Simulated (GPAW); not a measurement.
YbAl3:

```
Yb Al
1.0
     4.29210    0.00000    0.00000
     0.00000    4.29210    0.00000
     0.00000    0.00000    4.29210
Yb Al
1 3
Direct
  0.00000 0.00000 0.00000
  0.50000 0.00000 0.50000
  0.50000 0.50000 0.00000
  0.00000 0.50000 0.50000
```

The cell comes from a database or a generator and needn't be the stable form of this composition.

| Quantity | Value |
| --- | --- |
| Program | GPAW 26.7.0 |
| Task | relaxation of cell and atoms |
| Functional | LDA |
| Potentials or basis | the program's PAW data sets (release 1.2.1) made for this functional |
| Cutoff | 800 eV |
| Basis | pw |
| k mesh | 6 × 6 × 6 |
| Occupations | fermi-dirac, width 0.05 eV |
| Spin | collinear spin, ferromagnetic start |
| Starting moments | [1.0, 0.0, 0.0, 0.0] μB |

At the start: pressure -6.5 GPa; volume 19.77 Å³/atom.

Problem. How do energy, volume and symmetry change on relaxing?

Solution. Over 4 steps the energy falls by 41.6 meV/atom and the volume is 17.90 Å³/atom (-9.5 %); space group Pm-3m (No. 221, to 0.05 Å); moment 0.00 μB per cell.

The path:
```tsv
step	energy change (eV)	largest force (eV/Å)	pressure (GPa)	volume (Å³)
1	0.0000	0.0000	-6.46	79.07
2	-0.0261	0.0000	-6.02	78.40
3	-0.1631	0.0000	1.07	70.55
4	-0.1663	0.0000	-0.12	71.58
```

Final structure:
```
Yb Al
1.0
     4.15208    0.00000    0.00000
     0.00000    4.15208    0.00000
     0.00000    0.00000    4.15208
Yb Al
1 3
Direct
  0.00000 0.00000 0.00000
  0.50000 0.00000 0.50000
  0.50000 0.50000 0.00000
  0.00000 0.50000 0.50000
```

Caveat: one-centre terms of the f shell are cut off; each step starts from the last one's moments, so a moment once lost doesn't come back; the real-space grid changes only in steps as the cell moves; without U or exact exchange the f levels are misplaced, which can close gaps and shift moments and volumes.

Cost: the LDA cell relaxation behind this (4 atoms in its input) took 8.9 min of wall time on one thread of Arm Neoverse V2. The host was shared, so the time is rough.
